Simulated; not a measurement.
# CrCuO2: reading a single point

```yaml
crystal:
  lattice:
    - [3.01706, 0.00000, 0.00000]
    - [-1.50853, 2.61285, 0.00000]
    - [0.00000, 0.00000, 11.56506]
  atoms:
    - { symbol: Cu, position: [0.33330, 0.66670, 0.25000] }
    - { symbol: Cu, position: [0.66660, 0.33330, 0.75000] }
    - { symbol: O, position: [0.33330, 0.66670, 0.08810] }
    - { symbol: O, position: [0.66660, 0.33330, 0.58810] }
    - { symbol: O, position: [0.33330, 0.66670, 0.41190] }
    - { symbol: O, position: [0.66670, 0.33340, 0.91190] }
    - { symbol: Cr, position: [0.00000, 0.00000, 0.00000] }
    - { symbol: Cr, position: [0.00000, 0.00000, 0.50000] }
```

Method: r2SCAN, with U_eff = 2.31 eV on Cr d, U_eff = 4.51 eV on Cu d (all-electron-ortho-atomic projectors), collinear spin; PAW, plane waves to 500 eV, 9×9×2 Γ-centred mesh, cold occupations (width 0.0358 eV), atoms fixed.

Magnetic state (reached from a saved solution, and it need not be the lowest): Cr7 up, Cr8 down.

Q: Which orbitals make up the band edges?

A: Within 0.7 eV of the edges, the states project mainly on Cu d (51 %) and O p (25 %) below the gap and on Cr d (49 %) and Cu s (14 %) above it.

Q: Where is the largest force?

A: The largest is on O6 (and as large on other atoms): 0.33 eV/Å, components (0.00, 0.00, 0.33). It makes 180° with the line to a nearest neighbour, Cu2 at 1.87 Å, pointing away from it.

Q: How is the charge shared?

A: Bader charges in e: Cr +1.88, Cu +0.58, O -1.23. In the mean Cr gives up most and O takes most.

Q: How large are the moments?

A: Cr7 +2.89, Cr8 -2.89 μB of spin moment in Bader basins; net size 0.00 μB a cell.

Q: What do density and ELF say about some of the short contacts?

A: Cu–O at 1.87 Å: least valence density 0.76 e/Å³ and ELF 0.21 there. O–Cr at 2.02 Å: least valence density 0.55 e/Å³ and ELF 0.11 there. Both are smooth PAW fields, read partly inside the augmentation spheres.

Q: Is the cell too large or too small?

A: The pressure is -5.1 GPa (compression positive), so with the atoms held at these fractions the cell would first shrink. The principal stresses -6.2, -4.5, -4.5 GPa differ, so its shape would change too.

Q: Metal or insulator? Give the gap.

A: The gap is 2.71 eV, indirect or between spins (the least direct gap found is 3.37 eV).

Origin: a database entry at a rescaled volume.

Timing: the run behind this (8 atoms in its input) took 7.8 min of wall time on one thread (processor not recorded). The program was a development build.
